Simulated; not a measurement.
# Energy ranking of CdSe₂ structures

Theory: DFT PBE, scalar-relativistic, plane waves, PAW. All cells share a 420 eV cutoff and Γ-centred k meshes spaced at most 0.3 Å⁻¹ (0.19 for metals, 2π included).

All energies are static (0 K, no zero-point motion). Only the structures computed here compete, so a lower one can exist. For metals, differences of a few meV/atom aren't resolved. No dispersion correction is applied, so the spacing between layers, chains or molecules is poorly fixed, and with it the volume and density (CdSe2 R3m). No run is spin-polarised.

```csv
#,started from,space group,atoms,V (Å³/atom),ΔE (meV/atom),gap on mesh (eV)
1,database cell,Pa-3 (No. 205),12,25.5,0,0.70
2,"3R molybdenite type, changed",R3m (No. 160),3,27.3,275,0.00
3,"ThSi2 type, changed",I4_1/amd (No. 141),6,24.5,358,0.00
```

The lowest structure: Space group Pa-3 (No. 205), cubic, a = 6.742 Å. Cd has 6 Se at 2.85 Å; Se is coordinated by 1 Se at 2.40 Å and 3 Cd at 2.85 Å. Its energy against the elements is -0.340 eV/atom. The zero of energy is the lowest elemental structures computed at the same level; no fitted shifts are applied.

```
Cd Se
1.0
     6.74226    0.00000    0.00000
     0.00000    6.74226    0.00000
     0.00000    0.00000    6.74226
Cd Se
4 8
Cartesian
  3.3711 3.3711 0.0000
  3.3711 0.0000 3.3711
  0.0000 3.3711 3.3711
  0.0000 0.0000 0.0000
  0.6917 6.0505 2.6794
  6.0505 2.6794 0.6917
  2.6794 0.6917 6.0505
  4.0629 4.0629 4.0629
  6.0505 0.6917 4.0629
  0.6917 4.0629 6.0505
  4.0629 6.0505 0.6917
  2.6794 2.6794 2.6794
```

The second: Space group R3m (No. 160), trigonal, a = 4.296 Å, c = 15.401 Å. Cd is coordinated by 6 Se at 2.81–2.82 Å; Se on Wyckoff site a (1 atom of the primitive cell) has 1 Se at 2.66 Å and 3 Cd at 2.81 Å; Se on Wyckoff site a (1 atom of the primitive cell) is coordinated by 1 Se at 2.66 Å and 3 Cd at 2.82 Å.

Timing: 7 of the runs behind this (inputs of 2 to 12 atoms) needed 9.8 s to 14 min of wall time each (median 82 s), on 1 to 2 threads of various Arm Neoverse and Intel Xeon processors (where recorded). Launch command of the longest: `dft run input.yaml --threads 1 --pin off --max-ram 2560MiB --backend cpu --events-out ev --progress --plain --runs-dir out`. Some hosts were shared, so the times are rough. The program was a development build.
